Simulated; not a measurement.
**BiRh: the effect of functional**

Crystal: BiRh.

```
Bi Rh
1.0
     4.09400    0.00000    0.00000
    -2.04700    3.54551    0.00000
     0.00000    0.00000    5.66300
Bi Rh
2 2
Direct
  0.66667 0.33333 0.75000
  0.33333 0.66667 0.25000
  0.00000 0.00000 0.50000
  0.00000 0.00000 0.00000
```

Alike in all runs:

| Quantity | Value |
| --- | --- |
| Program | unnamed code |
| Task | band structure |
| Potentials or basis | all-electron LAPW, scalar-relativistic |
| Cutoff | 250 eV (chosen from the basis error) |
| Basis error allowed | 0.002 eV/atom |
| k mesh | 8 × 8 × 5 |
| Occupations | fermi-dirac, width 0.05 eV |
| Spin | no spin polarisation |

| functional | pressure (GPa) |
| --- | --- |
| PBEsol | ? |
| LDA | -2.7 |
| r2SCAN | 3.0 |

Problem. What does the run with functional PBEsol give?

Solution. Pressure 0.4 GPa.

Timing: 3 timed runs behind this (inputs of 4 atoms) took 61 to 81 s of wall time each, on 2 threads of Intel Xeon at 2.5 GHz (Skylake/Cascade Lake). The hosts were shared, so the times are rough. The program was a development build.
